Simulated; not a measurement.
## Energy ranking of BiSe₂ structures

All numbers below come from an electronic-structure code, DFT PBE, scalar-relativistic, plane waves, PAW. All cells share a 420 eV cutoff and Γ-centred k meshes spaced at most 0.3 Å⁻¹ (0.19 for metals, 2π included).

All energies are static (0 K, no zero-point motion). The comparison covers the computed candidates alone. For metals, differences of a few meV/atom aren't resolved. Spin–orbit coupling is left out. No run is spin-polarised.

```
#                       started from         space group  atoms  V (Å³/atom)  ΔE (meV/atom)  gap on mesh (eV)
1                      database cell       C2/m (No. 12)     12         29.9              0              0.75
2  tetragonal zirconia type, changed    I4/mmm (No. 139)      3         29.1            246              0.00
3                       anatase type  I4_1/amd (No. 141)      6         37.6            337              0.00
4                  MoSi2 (C11b) type    I4/mmm (No. 139)      3         25.5            349              0.00
5                          CaC2 type    I4/mmm (No. 139)      3         27.9            414              0.00
```

The lowest structure: Space group C2/m (No. 12), monoclinic, a = 16.861 Å, b = 4.233 Å, c = 12.646 Å, β = 127.3°. Bi on Wyckoff site i (2 atoms of the primitive cell) is coordinated by 1 Se at 2.74 Å and 4 Se at 2.97–3.02 Å; Bi on Wyckoff site i (2 atoms of the primitive cell) is coordinated by 1 Se at 2.73 Å and 4 Se at 2.98–2.99 Å; Se on Wyckoff site i (2 atoms of the primitive cell) is coordinated by 1 Se at 2.40 Å; Se on Wyckoff site i (2 atoms of the primitive cell) is coordinated by 1 Se at 2.39 Å; around Se on Wyckoff site i (2 atoms of the primitive cell) lie 1 Bi at 2.74 Å and 2 Bi at 2.97 Å. Its energy against the elements is -0.293 eV/atom. Energies over the elements count from the lowest elemental structures computed at the same level, with no empirical corrections.

Space group C2/m (No. 12). a = 16.861 Å, b = 4.233 Å, c = 12.646 Å, α = 90.00°, β = 127.31°, γ = 90.00°
| atom | site | symmetry | x | y | z |
| --- | --- | --- | --- | --- | --- |
| Bi | 4i | m | 0.6963 | 0.0000 | 0.0867 |
| Bi | 4i | m | 0.8845 | 0.5000 | 0.5895 |
| Se | 4i | m | 0.0367 | 0.0000 | 0.9433 |
| Se | 4i | m | 0.9127 | 0.0000 | 0.4490 |
| Se | 4i | m | 0.1553 | 0.5000 | 0.8416 |
| Se | 4i | m | 0.7039 | 0.5000 | 0.3436 |

The second: Space group I4/mmm (No. 139), tetragonal, a = 4.754 Å, c = 7.738 Å. Around Bi lie 8 Se at 3.06 Å; Se has 4 Bi at 3.06 Å, 4 Se at 3.36 Å and 2 Se at 3.87 Å.

(1) Which structure would take over first under pressure, if all were incompressible?

Answers

(1) Number 4, I4/mmm (No. 139), has the least ΔE/ΔV: 349 meV/atom over 29.91 − 25.54 Å³/atom, about 13 GPa. This crude estimate ignores compression.

Run times: 9 of the runs behind this (inputs of 2 to 12 atoms) took 9.8 s to 17 min of wall time each (median 4.9 min), on 1 to 4 threads of various Arm Neoverse and Intel Xeon processors (where recorded). Launch command of the longest: `dft run input.yaml --threads 1 --pin off --max-ram 2560MiB --backend cpu --events-out ev --progress --plain --runs-dir out`. Some hosts were shared, and the program was a development build.
